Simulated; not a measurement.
**Ti vacancy in Ti**

The calculation used an electronic-structure code, DFT PBE, scalar-relativistic, plane waves, PAW. (420 eV cutoff, 4×4×4 k-mesh, Gaussian smearing of 0.10 eV, no spin polarisation)

Host crystal, relaxed:

```xyz
1
Lattice="-1.6278 1.6278 1.6278 1.6278 -1.6278 1.6278 1.6278 1.6278 -1.6278" Properties=species:S:1:pos:R:3 pbc="T T T"
Ti    0.0000    0.0000    0.0000
```

Supercell of 32 atoms, rows in host cell vectors: 2 2 4; -2 0 2; 0 -2 2. Atoms relax at the host's cell, keeping the symmetry that the supercell leaves at the site. The cell is small, so energies carry finite-size errors of tenths of an eV. The host is a metal. Atoms are taken from and returned to the elements' standard states.

Defect: Ti vacancy at (0.000, 0.000, 0.000) of the host cell.

(1) What is the formation energy of the neutral defect?

(2) Does the neutral defect carry a moment, and how do its surroundings relax?

Answers

(1) 1.05 eV.

(2) The neutral run had no spin polarisation, so a moment wasn't tested. The nearest neighbours before are 8 Ti at 2.82 Å; after relaxation the atoms near the site are 8 Ti at 2.59 Å; the largest move is 0.31 Å.

Run times: 3 of the runs behind this (inputs of 2 to 32 atoms) took 5.6 s to 2.3 min of wall time each, on 4 threads of AMD EPYC 9R45 (Zen 5) or Intel Xeon Platinum 8488C (Sapphire Rapids), where recorded. Some machines were shared, so the times are rough. The program was a development build.
